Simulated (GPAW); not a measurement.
Runs of GPAW 26.7.0 on Sn. It takes space group Immm (No. 71, orthorhombic). The conventional cell has a = 3.453 Å, b = 3.551 Å, c = 4.677 Å, α = 90.00°, β = 90.00°, γ = 90.00°. Sn (site symmetry mmm) has 12 Sn at 3.41 to 3.55 Å as nearest neighbours. This isn't the form of Sn at room conditions, which is tetragonal (white tin).

```csv
level,gap on the mesh (eV),pressure (GPa),relaxed volume (Å³/atom)
PBEsol+D3(BJ)+ATM,none,0.0,25.08
PBEsol+D3(BJ),none,0.0,24.97
PBEsol+D4,none,0.0,(b)
PBEsol,none,0.0,(a)
PBEsol+D3,none,0.0,25.81
```

Alike in all rows: task relaxation of cell and atoms; potentials or basis PAW data sets generated in the run's folder for this functional, pw; no spin polarisation; cell relaxed; k mesh 8 × 8 × 8; cutoff (eV) 600; smearing fermi-dirac 0.05 eV.

Estimate the missing entries.

(a) 26.10; (b) 25.44.

Caveats: the real-space grid changes only in steps as the cell moves; pairwise dispersion overbinds metals, which lowers pressure and volume (some runs).

A k mesh can miss the band edges, and the runs leave out spin-orbit coupling on Sn.

A gap of «none» marks a metal or a gap under the smearing width.

Time and hardware: 5 timed runs behind this needed 3 to 5.3 min of wall time each (median 4 min), on one thread of Arm Neoverse V2. Among them: PBEsol cell relaxation, 3 min; PBEsol+D4 cell relaxation, 5.3 min. The times give a sense of scale, and aren't a controlled comparison. The hosts were shared, so the times are rough.
